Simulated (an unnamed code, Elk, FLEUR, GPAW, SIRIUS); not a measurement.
**Equation of state of Cu under PBEsol**

The structure is cubic, space group Fm-3m (No. 225). The conventional cell has a = 3.615 Å, b = 3.615 Å, c = 3.615 Å, α = 90.00°, β = 90.00°, γ = 90.00°. Cu (site symmetry m-3m) is surrounded by 12 Cu at 2.56 Å.

The cell was scaled at fixed shape and fractions and run with SIRIUS, PseudoDojo 0.4.1 PBEsol standard (scalar relativistic), cutoff 1254 eV; PBEsol, k mesh 13 × 13 × 13 on the cell of 1 atom, fermi-dirac occupations of 0.05 eV, no spin polarisation, no spin-orbit coupling. Energies are those that the program minimises, any entropy of the smearing included. For a metal such a mesh isn't converged to the digits shown.

```tsv
V (Å³/atom)	energy over the lowest row (meV/atom)
11.1018	1.71
11.3380	0.00
11.5742	?
11.8104	11.50
12.0466	23.56
12.2828	39.16
12.5190	57.87
```

Question: Fit the third-order Birch-Murnaghan form, give V0, B0 and B′, and predict the energy left open.

Answer: With y = (V0/V)^(2/3), E = E0 + (9 V0 B0/16) [(y - 1)³ B′ + (y - 1)² (6 - 4y)]. Least squares through the rows shown give V0 = 11.2935 Å³/atom, E0 = -0.10 meV, B0 = 171.9 GPa (1 eV/Å³ = 160.218 GPa) and B′ = 5.05, with a largest miss of 0.01 meV. At V = 11.5742 the form with these constants gives 3.46 meV; the run gave 3.47 meV an atom. Other set-ups at this level, from all their volumes (Å³/atom, GPa): Elk, all-electron APW+lo, large basis: V0 11.302, B0 168.7; FLEUR, all-electron, FLAPW: V0 11.303, B0 168.9; GPAW, PAW data sets generated for this functional: V0 11.463, B0 164.1; the unnamed code, all-electron LAPW, scalar-relativistic: V0 11.307, B0 168.9. Measured volume: 11.81 Å³/atom at 298 K (pmc:10490242, doi:10.3390/nano13172448), so the fit lies -4.4 % from it. Measured modulus: 139 GPa (pmc:10161880, doi:10.1107/S160057752300108X), so the fit lies +23.7 % from it. The runs are for a static lattice.

Wall time of the runs, where recorded: PBEsol equation of state in the unnamed code, 35 s on one thread. They ran on various AMD EPYC and Intel Xeon processors. The hosts were shared, and the unnamed code was a development build.
